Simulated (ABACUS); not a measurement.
# ZnSe (Stilleite) (F-43m) in ABACUS: a series of runs, part 2 of 3

ABACUS 3.10.1.

## 3. Single point, SCAN

Contents of INPUT:

```
INPUT_PARAMETERS
suffix              ZnSe
calculation         scf
basis_type          pw
pseudo_dir          ./
latname             fcc
symmetry            1
dft_functional      scan
ecutwfc             101
pseudo_rcut         10
nspin               1
nbands              23
ks_solver           dav
smearing_method     fd
smearing_sigma      0.00367493
scf_thr             1e-08
scf_nmax            100
mixing_type         broyden
mixing_beta         0.7
cal_force           1
cal_stress          1
mixing_tau          1
out_chg             1
kpar                4
```

Contents of STRU:

```
ATOMIC_SPECIES
Se 78.9710 Se_ONCV_PBE-1.2.upf
Zn 65.3800 Zn_ONCV_PBE-1.2.upf

LATTICE_CONSTANT
10.7102117839

ATOMIC_POSITIONS
Direct

Se
0.0
1
0.2500000000 0.2500000000 0.2500000000 1 1 1

Zn
0.0
1
0.0000000000 0.0000000000 0.0000000000 1 1 1
```

Contents of KPT:

```
K_POINTS
0
Gamma
5 5 5 0 0 0
```

Potentials or basis: SG15 ONCV 1.2 PBE, plane waves.

Command:

```sh
$ OMP_NUM_THREADS=1 mpirun -np 4 abacus > log
```

running log:

```text
ABACUS v3.10.1

               Atomic-orbital Based Ab-initio Computation at UStc

 ------------------------------------------------------------------------------------

 READING GENERAL INFORMATION
                           global_out_dir = OUT.ZnSe/
                           global_in_card = INPUT
                               pseudo_dir = ./
                              orbital_dir =
                                    DSIZE = 4
                                    GSIZE = 1

 READING UNITCELL INFORMATION
                                    ntype = 2
                  lattice constant (Bohr) = 10.7102
              lattice constant (Angstrom) = 5.6676

 READING ATOM TYPE 1
                               atom label = Se
                      L=0, number of zeta = 1
                      L=1, number of zeta = 1
                      L=2, number of zeta = 1
             number of atom for this type = 1

 READING ATOM TYPE 2
                               atom label = Zn
                      L=0, number of zeta = 1
                      L=1, number of zeta = 1
                      L=2, number of zeta = 1
             number of atom for this type = 1

                        TOTAL ATOM NUMBER = 2
DIRECT COORDINATES
    atom                   x                   y                   z     mag                  vx                  vy                  vz
taud_Se1            0.2500000000        0.2500000000        0.2500000000  0.0000        0.0000000000        0.0000000000        0.0000000000
taud_Zn1            0.0000000000        0.0000000000        0.0000000000  0.0000        0.0000000000        0.0000000000        0.0000000000

                          Volume (Bohr^3) = 307.138
                             Volume (A^3) = 45.5132

 Lattice vectors: (Cartesian coordinate: in unit of a_0)
                 -0.5                  +0                +0.5
                   +0                +0.5                +0.5
                 -0.5                +0.5                  +0
 Reciprocal vectors: (Cartesian coordinate: in unit of 2 pi/a_0)
                   -1                  -1                  +1
                   +1                  +1                  +1
                   -1                  +1                  -1
 The esolver type has been set to : ksdft_pw

                PAO radial cut off (Bohr) = 10

 Read in pseudopotential file is Se_ONCV_PBE-1.2.upf
                     pseudopotential type = NC
          exchange-correlation functional = PBE
                 nonlocal core correction = 0
                        valence electrons = 6
                                     lmax = 2
                           number of zeta = 0
                     number of projectors = 6
                           L of projector = 0
                           L of projector = 0
                           L of projector = 1
                           L of projector = 1
                           L of projector = 2
                           L of projector = 2
 XC functional updated to : scan
          exchange-correlation functional = SCAN
                PAO radial cut off (Bohr) = 10

 Read in pseudopotential file is Zn_ONCV_PBE-1.2.upf
                     pseudopotential type = NC
          exchange-correlation functional = PBE
                 nonlocal core correction = 0
                        valence electrons = 20
                                     lmax = 2
                           number of zeta = 0
                     number of projectors = 6
                           L of projector = 0
                           L of projector = 0
                           L of projector = 1
                           L of projector = 1
                           L of projector = 2
                           L of projector = 2
 XC functional updated to : scan
          exchange-correlation functional = SCAN
     initial pseudo atomic orbital number = 0

 SETUP THE ELECTRONS NUMBER
            electron number of element Se = 6
      total electron number of element Se = 6
[... 100 lines left out ...]
                       right hand lattice = 1
                        ROTATION MATRICES = 48
                               nkstot_ibz = 10
K-POINTS REDUCTION ACCORDING TO SYMMETRY
     IBZ    DIRECT_X    DIRECT_Y    DIRECT_Z  WEIGHT  ibz2bz
       1  0.00000000  0.00000000  0.00000000  0.0080       0
       2  0.20000000  0.20000000  0.20000000  0.0640       1
       3  0.40000000  0.40000000  0.40000000  0.0640       2
       4  0.20000000  0.20000000  0.00000000  0.0480       6
       5  0.40000000  0.40000000  0.20000000  0.1920       7
       6 -0.40000000  0.40000000  0.40000000  0.1920       8
       7  0.40000000  0.20000000  0.20000000  0.0960       9
       8  0.40000000  0.40000000  0.00000000  0.0480      12
       9 -0.20000000  0.40000000  0.40000000  0.0960      13
      10 -0.40000000  0.40000000  0.20000000  0.1920      38

                               nkstot now = 10
[... K-POINTS DIRECT COORDINATES: 10 rows ...]

           k-point number in this process = 3
       minimum distributed K point number = 2
[... stars of the k points ...]

[... K-POINTS CARTESIAN COORDINATES: 3 rows ...]

[... K-POINTS DIRECT COORDINATES: 3 rows ...]

 SETUP PLANE WAVES FOR WAVE FUNCTIONS
     energy cutoff for wavefunc (unit:Ry) = 101
              fft grid for wave functions = [ 50, 50, 50 ]
                    number of plane waves = 5961
                         number of sticks = 433

 PARALLEL PW FOR WAVE FUNCTIONS
     PROC   COLUMNS(POT)             PW
        1            433           5961
 --------------- sum -------------------
        1            433           5961

 SETUP NONLOCAL PSEUDOPOTENTIALS IN PLANE WAVE BASIS
 Se non-local projectors:
 projector 1 L=0
 projector 2 L=0
 projector 3 L=1
 projector 4 L=1
 projector 5 L=2
 projector 6 L=2
 Zn non-local projectors:
 projector 1 L=0
 projector 2 L=0
 projector 3 L=1
 projector 4 L=1
 projector 5 L=2
 projector 6 L=2
      TOTAL NUMBER OF NONLOCAL PROJECTORS = 36

 Init Non-Local PseudoPotential table :
 Init Non-Local-Pseudopotential done.

                                     npwx = 5264

 -------------------------------------------
 SELF-CONSISTENT
 -------------------------------------------
                                 init_chg = atomic

 PW ALGORITHM --------------- ION=   1  ELEC=   1--------------------------------

 Notice: Threshold on eigenvalues was too large.
 hsover_error=0.26 > DRHO=0.0860718
 Origin diag ethr = 0.01
 New diag ethr = 0.000331046

 Density error is 0.0845243353437
                          Error Threshold = 0.000331045535696
----------------------------------------------------------
     Energy           Rydberg                 eV
----------------------------------------------------------
 E_KohnSham     -419.1646129039      -5703.0271354576
 E_Harris       -424.0155832399      -5769.0279728562
 E_Fermi        0.5400445420         7.3476829443
----------------------------------------------------------
[... 87 lines left out ...]
 Density error is 2.25329173737e-09
                          Error Threshold = 1.55582236288e-10
----------------------------------------------------------
     Energy           Rydberg                 eV
----------------------------------------------------------
 E_KohnSham     -419.3193204313      -5705.1320393541
 E_KS(sigma->0) -419.3193204313      -5705.1320393534
 E_Harris       -419.3185963138      -5705.1221872290
 E_band         -50.2389456766       -683.5359227146
 E_one_elec     -353.9143495430      -4815.2517577484
 E_Hartree      179.9010182830       2447.6789246512
 E_xc           -40.6915014900       -553.6362804392
 E_Ewald        -204.6144876813      -2783.9229258163
 E_entropy(-TS) -0.0000000001        -0.0000000014
 E_descf        0.0000000000         0.0000000000
 E_exx          0.0000000000         0.0000000000
 E_Fermi        0.5623231081         7.6507983877
----------------------------------------------------------

 charge density convergence is achieved
 final etot is -5705.1320394 eV
 EFERMI = 7.6507983877 eV

 STATE ENERGY(eV) AND OCCUPATIONS    NSPIN == 1
 1/3 kpoint (Cartesian) = 0.0000 0.0000 0.0000 (5209 pws)
       1       -122.190      0.0160000
       2       -75.5111      0.0160000
       3       -75.5111      0.0160000
       4       -75.5111      0.0160000
       5       -7.08025      0.0160000
       6      -0.151549      0.0160000
[... 65 lines left out ...]
      22        23.7721        0.00000
      23        23.7721        0.00000

------------------------------------------------------------------------------------------
 TOTAL-FORCE (eV/Angstrom)
------------------------------------------------------------------------------------------
                       Se1         0.0000000000         0.0000000000         0.0000000000
                       Zn1         0.0000000000         0.0000000000         0.0000000000
------------------------------------------------------------------------------------------

----------------------------------------------------------------
 TOTAL-STRESS (KBAR)
----------------------------------------------------------------
         3.8809511328         0.0000000000         0.0000000000
         0.0000000000         3.8809511328         0.0000000000
        -0.0000000000        -0.0000000000         3.8809511328
----------------------------------------------------------------
 TOTAL-PRESSURE: 3.880951 KBAR

 --------------------------------------------
 !FINAL_ETOT_IS -5705.1320393541245721 eV
 --------------------------------------------
```

Hardware: 4 MPI ranks of AMD EPYC 9R14 (Zen 4), shared host.

What came out:

```
Free energy            : -5705.1320 eV
Pressure               : 0.4 GPa
Band gap on the k mesh : 1.74 eV, direct
```

Caveat: the potentials were made for another functional, which shifts forces and pressure.

## 4. Relaxation of cell and atoms, SCAN

Contents of INPUT:

```
INPUT_PARAMETERS
suffix              ZnSe
calculation         cell-relax
basis_type          pw
pseudo_dir          ./
symmetry            1
dft_functional      scan
ecutwfc             101
pseudo_rcut         10
nspin               1
nbands              17
ks_solver           dav
smearing_method     fd
smearing_sigma      0.00367493
scf_thr             1e-08
scf_nmax            100
mixing_type         broyden
mixing_beta         0.7
cal_force           1
cal_stress          1
mixing_tau          1
relax_nmax          60
force_thr_ev        0.02
relax_method        cg
out_stru            1
stress_thr          0.2
kpar                4
```

Contents of STRU:

```
ATOMIC_SPECIES
Se 78.9710 Se_ONCV_PBE-1.2.upf
Zn 65.3800 Zn_ONCV_PBE-1.2.upf

LATTICE_CONSTANT
7.5732633804

LATTICE_VECTORS
0.0000000000 0.7071067812 0.7071067812
0.7071067812 0.0000000000 0.7071067812
0.7071067812 0.7071067812 0.0000000000

ATOMIC_POSITIONS
Cartesian

Se
0.0
1
1.0606601718 1.0606601718 1.0606601718 1 1 1

Zn
0.0
1
0.0000000000 0.0000000000 0.0000000000 1 1 1
```

KPT is that of step 3.

Command:

```sh
$ OMP_NUM_THREADS=1 mpirun -np 4 abacus > log
```

Hardware: 4 MPI ranks of AMD EPYC 9R14 (Zen 4), shared host.

Results (log left out):

| Quantity | Value |
| --- | --- |
| Free energy | -5705.1323 eV |
| Relaxed volume | 22.88 Å³/atom |
| Relaxed cell | a = 4.015 Å, b = 4.015 Å, c = 4.015 Å, α = 60.00°, β = 60.00°, γ = 60.00° |
| Space group after relaxing (to 0.05 Å) | F-43m (No. 216) |
| Energy gained by relaxing | 0.1 meV/atom |
| Ionic steps | 4 |
| Pressure after relaxing | 0.0 GPa |
| Band gap on the k mesh | 1.72 eV, direct |

The path:
```
step  energy change (eV)  largest force (eV/Å)  pressure (GPa)  volume (Å³)
   1              0.0000                0.0000            0.38        45.51
   2             -0.0002                0.0000           -0.18        45.88
   3             -0.0003                0.0000            0.03        45.76
   4             -0.0003                0.0000           -0.01        45.76
```

Final structure:
```
Se Zn
1.0
     0.00000    2.83900    2.83900
     2.83900    0.00000    2.83900
     2.83900    2.83900    0.00000
Se Zn
1 1
Direct
  0.75000 0.75000 0.75000
  0.00000 0.00000 0.00000
```

Levels at points of the mesh, in eV from the valence-band top:
```tsv
k point	band 9	band 10	band 11	band 12	band 13	band 14	band 15	band 16	band 17
(0.00, 0.00, 0.00)	-6.51	-6.51	0.00	0.00	0.00	1.72	6.31	6.31	6.31
```

Caveat: the potentials were made for another functional, which shifts forces and pressure. Zero-point motion and thermal expansion aren't in these numbers.

(Continued in part 3 of 3.)
